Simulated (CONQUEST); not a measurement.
Runs of CONQUEST 1.3 on GaAgSe2. Symmetry: I-42d, No. 122, tetragonal system. The conventional cell has a = 5.992 Å, b = 5.992 Å, c = 10.883 Å, α = 90.00°, β = 90.00°, γ = 90.00°. Ag (site symmetry -4) has 4 Se at 2.66 Å as nearest neighbours. Se (site symmetry 2) is surrounded by 2 Ga at 2.39 Å and 2 Ag at 2.66 Å. Ga (site symmetry -4) has 4 Se at 2.39 Å as nearest neighbours. 

```tsv
level	potentials or basis	cell	k mesh	smearing	SCF tolerance	other keys	gap on the mesh (eV)	pressure (GPa)	largest force (eV/Å)
revPBE+D2	PseudoDojo NC PBE, SZ, grid cutoff 120 Ha	as given	3 × 3 × 2	methfessel-paxton of order 1 0.2 eV	1e-06	-	0.50	8.3	(a)
BLYP	PseudoDojo NC PBE, SZ, grid cutoff 80 Ha	as given	5 × 5 × 3	methfessel-paxton of order 1 0.1 eV	0.0001	minE.SCTolerance = 1e-4	0.33	14.6	(b)
revPBE	PseudoDojo NC PBE, DZP, multi-site functions of range 8 bohr, grid cutoff 120 Ha	edges of the box strained at random at fixed volume	5 × 5 × 3	fermi-dirac 0.05 eV	1e-06	IO.Iprint = 1	0.78	6.2	0.55
OLYP	PseudoDojo NC PBE, DZP, multi-site functions of range 5 bohr, grid cutoff 100 Ha	as given	3 × 3 × 2	fermi-dirac 0.05 eV	1e-06	-	1.59	5.9	(c)
```

Alike in all rows: task single point; no spin polarisation.

Problem. Fill in the values left out.

Solution. (a) 0.85; (b) 0.52; (c) 0.59.

Caveats: the potentials were made for another functional, which shifts forces and pressure; the basis of atomic orbitals isn't converged, which shifts pressures, moduli and gaps; an odd mesh through Γ misses points on the zone boundary, where band edges often lie (some runs); the atomic basis is small (some runs); multi-site functions contract the basis, which raises the energy a little and makes forces and stress less exact (some runs); the box holds several primitive cells, so bands are folded and the points are those of the box's own zone (some runs).

A k mesh can miss the band edges, and the runs leave out spin-orbit coupling on Ag, Ga, Se.

Runs at the PBE level aren't shown here.

Run times: 4 timed runs behind this took 34 s to 3.9 min of wall time each, on one thread of Intel Xeon Platinum 8488C (Sapphire Rapids). Among them: revPBE+D2 single point, 48 s; OLYP single point, 2.2 min; revPBE single point, 3.9 min. Launch command: `OMP_NUM_THREADS=1 Conquest`. Each time covers all that its run computed. The hosts were shared, so the times are rough.
